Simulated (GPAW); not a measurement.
# YN (F-43m) in GPAW: single point with RPBE

Aim: the single point of YN with RPBE.

All numbers are computed with GPAW 26.7.0; they aren't measurements. Logs are shortened: lines on timing, memory, paths and dates and some standing lists are left out, and cuts for length are marked. The log counts tension as positive stress, the text compression.

## (1) The cell of the first run

Symmetry: F-43m, No. 216, cubic system. The conventional cell has a = 5.296 Å, b = 5.296 Å, c = 5.296 Å, α = 90.00°, β = 90.00°, γ = 90.00°. Around Y (site symmetry -43m) lie 4 N at 2.29 Å. N (site symmetry -43m) is surrounded by 4 Y at 2.29 Å.

The cell comes from a database or a generator and needn't be the stable form of this composition.

## (2) Single point, RPBE (the cell as VASP's run set it)

The input, run.py:

```python
from ase.dft.bandgap import bandgap
from ase.io import read, write
from ase.units import GPa
from gpaw import GPAW, PW

atoms = read('YN.xyz')

calc = GPAW(mode=PW(800),
            xc='RPBE',
            kpts={'size': (9, 9, 9), 'gamma': True},
            occupations={'name': 'methfessel-paxton', 'order': 0, 'width': 0.02},
            nbands=18,
            convergence={'density': 1e-05, 'energy': 1e-05},
            maxiter=150,
            txt='gpaw.txt')
atoms.calc = calc
energy = atoms.get_potential_energy()
forces = atoms.get_forces()
stress = atoms.get_stress()
calc.write('gs.gpw')
write('result.traj', atoms)
print(f'Energy: {energy:.6f} eV')
print('Forces (eV/A):')
print(forces.round(4))
print('Stress (GPa):', (stress / GPa).round(3))
print('Fermi level:', round(calc.get_fermi_level(), 4), 'eV')
print(f'Gap: {bandgap(calc)[0]:.4f} eV, direct: {bandgap(calc, direct=True)[0]:.4f} eV')
```

The input, YN.xyz:

```xyz
2
Lattice="0.0000000000 2.6479930000 2.6479930000 2.6479930000 0.0000000000 2.6479930000 2.6479930000 2.6479930000 0.0000000000" Properties=species:S:1:pos:R:3 pbc="T T T"
Y      0.0000000000      0.0000000000      0.0000000000
N      3.9719895000      3.9719895000      3.9719895000
```

Potentials or basis: the program's PAW data sets (release 1.2.1) made for this functional, pw.

Launch:

```
> OMP_NUM_THREADS=1 python run.py
```

gpaw.txt:

```text
__  _  _
 | _ |_)|_||  |
 |__||  | ||/\| - 26.7.0

Input parameters:
  mode=PW(ecut=800.0),
  convergence={'density': 1e-05, 'energy': 1e-05},
  kpts=MonkhorstPack(size=(9, 9, 9), gamma=True),
  maxiter=150,
  nbands=18,
  occupations=Occupations(name='methfessel-paxton', order=0, width=0.02),
  xc=XC(name='RPBE')

Diagonalizing LCAO Hamiltonian
Converting LCAO to pw mode

                    N

       Y

Atoms  # Å, Bohr magnetons
|   | symbol |        x |        y |        z |    initial magnetic moments |
|---|--------|----------|----------|----------|-----------------------------|
| 0 |      Y | 0.000000 | 0.000000 | 0.000000 | ( 0.0000,  0.0000,  0.0000) |
| 1 |      N | 3.971989 | 3.971989 | 3.971989 | ( 0.0000,  0.0000,  0.0000) |

Unit cell  # Å
| periodic |        x |        y |        z |  lengths |    angles |
|----------|----------|----------|----------|----------|-----------|
|      yes | 0.000000 | 2.647993 | 2.647993 | 3.744828 | 60.000000 |
|      yes | 2.647993 | 0.000000 | 2.647993 | 3.744828 | 60.000000 |
|      yes | 2.647993 | 2.647993 | 0.000000 | 3.744828 | 60.000000 |

Number of symmetries: 24
Symmetry operations  # r_c * U_cc + t_c -> r_c
|    | kind |            matrix            |
|----|------|------------------------------|
|  0 |  E   |  1, 0, 0,  0, 1, 0,  0, 0, 1 |
|  1 |  σ   |  1, 0, 0,  0, 0, 1,  0, 1, 0 |
|  2 |  σ   |  1, 0,-1,  0, 1,-1,  0, 0,-1 |
|  3 |  C3  |  1, 0,-1,  0, 0,-1,  0, 1,-1 |
|  4 |  C3  |  1,-1, 0,  0,-1, 1,  0,-1, 0 |
|  5 |  σ   |  1,-1, 0,  0,-1, 0,  0,-1, 1 |
|  6 |  σ   |  0, 1, 0,  1, 0, 0,  0, 0, 1 |
|  7 |  C3  |  0, 1, 0,  0, 0, 1,  1, 0, 0 |
|  8 |  C2  |  0, 1,-1,  1, 0,-1,  0, 0,-1 |
|  9 |  S4  |  0, 1,-1,  0, 0,-1,  1, 0,-1 |
| 10 |  C3  |  0, 0, 1,  1, 0, 0,  0, 1, 0 |
| 11 |  σ   |  0, 0, 1,  0, 1, 0,  1, 0, 0 |
| 12 |  S4  |  0, 0,-1,  1, 0,-1,  0, 1,-1 |
| 13 |  C3  |  0, 0,-1,  0, 1,-1,  1, 0,-1 |
| 14 |  S4  |  0,-1, 1,  1,-1, 0,  0,-1, 0 |
| 15 |  C2  |  0,-1, 1,  0,-1, 0,  1,-1, 0 |
| 16 |  C3  |  0,-1, 0,  1,-1, 0,  0,-1, 1 |
| 17 |  S4  |  0,-1, 0,  0,-1, 1,  1,-1, 0 |
| 18 |  S4  | -1, 1, 0, -1, 0, 1, -1, 0, 0 |
| 19 |  C3  | -1, 1, 0, -1, 0, 0, -1, 0, 1 |
| 20 |  C3  | -1, 0, 1, -1, 1, 0, -1, 0, 0 |
| 21 |  S4  | -1, 0, 1, -1, 0, 0, -1, 1, 0 |
| 22 |  σ   | -1, 0, 0, -1, 1, 0, -1, 0, 1 |
| 23 |  C2  | -1, 0, 0, -1, 0, 1, -1, 1, 0 |

BZ-sampling:
  Number of BZ points: 729
  Number of IBZ points: 35

  Monkhorst-Pack size: [9, 9, 9]
  Monkhorst-Pack shift: [0, 0, 0]

K-points  # in reciprocal-cell coordinates
|     |                                coordinates |     weight |
|-----|--------------------------------------------|------------|
|   0 | (  0.00000000,   0.00000000,   0.00000000) | 0.00137174 |
|   1 | (  0.11111111,   0.11111111,   0.00000000) | 0.00823045 |
|   2 | (  0.11111111,   0.11111111,   0.11111111) | 0.01097394 |
|   3 | (  0.22222222,   0.11111111,   0.11111111) | 0.01646091 |
|   4 | (  0.22222222,   0.22222222,   0.00000000) | 0.00823045 |
|   5 | (  0.22222222,   0.22222222,   0.11111111) | 0.03292181 |
|   6 | (  0.22222222,   0.22222222,   0.22222222) | 0.01097394 |
|   7 | (  0.33333333,   0.22222222,   0.11111111) | 0.03292181 |
|   8 | (  0.33333333,   0.22222222,   0.22222222) | 0.03292181 |
|   9 | (  0.33333333,   0.33333333,  -0.33333333) | 0.01646091 |
| ... |                                            |            |
|  34 | (  0.44444444,   0.44444444,   0.44444444) | 0.01097394 |

Plane wave coefficients: 1932
Cutoff: 800.0 eV

Spin-components: 1 (collinear spins)
Bands:           18
Projectors:      11
Spin-degeneracy: 2
Datatype:        complex128

Parallelization:
  kpt:    1
  domain: 1
  band:   1

Density:
  Valence electrons: 16.0
  Components: 1
  Grid points: [25 25 25]
  Charge: 0.0  # |e|

Potential:
  Grid points: [25 25 25]

species:
  Y:
    name:    Yttrium
    Z:       39.0
    valence: 11
    core:    28
    charge:  0.0  # [|e|]
    compensation charges:
      type: gauss
      rc: 0.40  # [Å]
      lmax: 2
    cutoffs:
      filter: 2.39  # [Å]
      core: 1.70  # [Å]
    projectors
    | kind |    occ | energy [eV] | rcut [Å] |
    |------|--------|-------------|----------|
    |   4s |  2.000 |     -47.999 |    1.328 |
    |   5s |  2.000 |      -4.056 |    1.328 |
    |   4p |  6.000 |     -27.950 |    1.318 |
    |   5p |  0.000 |      -1.450 |    1.318 |
    |   4d |  1.000 |      -2.487 |    1.286 |
    |    d |        |      24.724 |    1.286 |

    Using partial waves for Y as LCAO basis

  N:
    name:    Nitrogen
    Z:       7.0
    valence: 5
    core:    2
    charge:  0.0  # [|e|]
    compensation charges:
      type: gauss
      rc: 0.18  # [Å]
      lmax: 2
    cutoffs:
      filter: 1.11  # [Å]
      core: 0.96  # [Å]
    projectors
    | kind |    occ | energy [eV] | rcut [Å] |
    |------|--------|-------------|----------|
    |   2s |  2.000 |     -18.658 |    0.603 |
    |   2p |  3.000 |      -7.050 |    0.529 |
    |    s |        |       8.553 |    0.603 |
    |    p |        |      20.161 |    0.529 |
    |    d |        |       0.000 |    0.577 |

    Using partial waves for N as LCAO basis

Reference energy: -93582.134717  # eV

eigensolver:
  PPCG
  Converge bands: occupied
  niter=2

density mixing:
  MSR1-Mixer
  Pratt-step length: 0.05
  Maximum mixing coefficient: 0.75
  Old densities: 10
  SVD Regularization: 0.005
  Good broyden scale: 1.0
  Trust region scale: 1.0
  Backstep threshold: 4.0
  History deletion threshold: 6.0
  Fourier metric: weight=20.0, sigma=0.015

occupation numbers:
  Methfessel-Paxton:
    width: 0.0200  # eV
    order: 0

poisson solver:
  ecut: 6400.0  # eV

xc functional:
  name: RPBE with 2 nearest neighbor stencil

convergence criteria:
- Maximum integral of absolute [dens]ity change: 1e-05 electrons / valence electron
- Maximum [total energy] change in last 3 cyles: 1e-05 eV / valence electron
- Maximum integral of absolute [eigenst]ate change: 4e-08 eV^2 / valence electron
maximum number of iterations: 150

SCF iterations
|iter     | |      energy | eigst |  dens |
|---------|-|-------------|-------|-------|
|iter:   1| |  -18.417482 | -0.15 |       |
|iter:   2| |  -17.394747 | -1.92 | -0.73 |
|iter:   3| |  -15.333261 | -0.96 | -0.79 |
|iter:   4| |  -15.319105 | -2.64 | -1.37 |
|iter:   5| |  -15.330393 | -3.03 | -1.57 |
|iter:   6| |  -15.330142 | -4.83 | -2.62 |
|iter:   7| |  -15.330243 | -5.29 | -2.97 |
|iter:   8| |  -15.330249c| -6.47 | -3.67 |
|iter:   9| |  -15.330249c| -7.92c| -4.43 |
|iter:  10| |  -15.330249c| -7.80c| -5.01c|

Converged in 10 steps
Energy contributions relative to reference atoms: (reference = -93582.134717)

Energy contributions:
  Kinetic:          13.356059
  Coulomb:         -13.680377
  Zero:             -0.183809
  External:          0.000000
  Xc:              -14.822122
  Entropy:           0.000000
  Spinorbit:         0.000000
  ----------------------------
  Free energy:     -15.330249
  Extrapolated:    -15.330249

dipole moment: (-19.257161, -19.257161, -19.257161)  # |e|*Ang

Fermi level: 6.398
Eigenvalues  # (at kpt = [0.000, 0.000, 0.000])
| band index |      eig [eV] | occ [0-2] |
|------------|---------------|-----------|
|          0 |       -34.826 |     2.000 |
|          1 |       -14.725 |     2.000 |
|          2 |       -14.725 |     2.000 |
|          3 |       -14.725 |     2.000 |
|          4 |        -6.274 |     2.000 |
|          5 |         4.101 |     2.000 |
[... 8 lines left out ...]
|         14 |        20.203 |     0.000 |
|         15 |        20.203 |     0.000 |
|        ... |               |           |
|         17 |        20.592 |     0.000 |

Gap: 2.189 eV
Transition (v -> c):
  (s=0, k=16, n=7, [0.44, 0.22, -0.22]) -> (s=0, k=0, n=8, [0.00, 0.00, 0.00])
Direct/indirect transitions are different
Direct gap: 2.394 eV
Transition at: (s=0, k=21, n=7, [0.44, 0.33, -0.22])

Forces  # eV/Ang
|       x |        y |        z |
|---------|----------|----------|
| 0.00000 | -0.00000 | -0.00000 |  # Y    0
| 0.00000 | -0.00000 |  0.00000 |  # N    1

Stress tensor  # eV/Ang^3
|         x |         y |         z |
|-----------|-----------|-----------|
| -0.003592 |  0.000000 |  0.000000 |
|  0.000000 | -0.003592 | -0.000000 |
|  0.000000 | -0.000000 | -0.003592 |

# Writing to gs.gpw (mode='')
```

Run time: 19 s. Hardware: 1 thread of Intel Xeon Platinum 8259CL at 2.50GHz (Skylake/Cascade Lake), shared host; peak memory 0.18 GiB.

Results:

* Free energy: -15.3302 eV
* Pressure: 0.6 GPa
* Band gap on the k mesh: 2.19 eV, indirect (least direct gap 2.39 eV)

Caveat: an odd mesh through Γ misses points on the zone boundary, where band edges often lie.
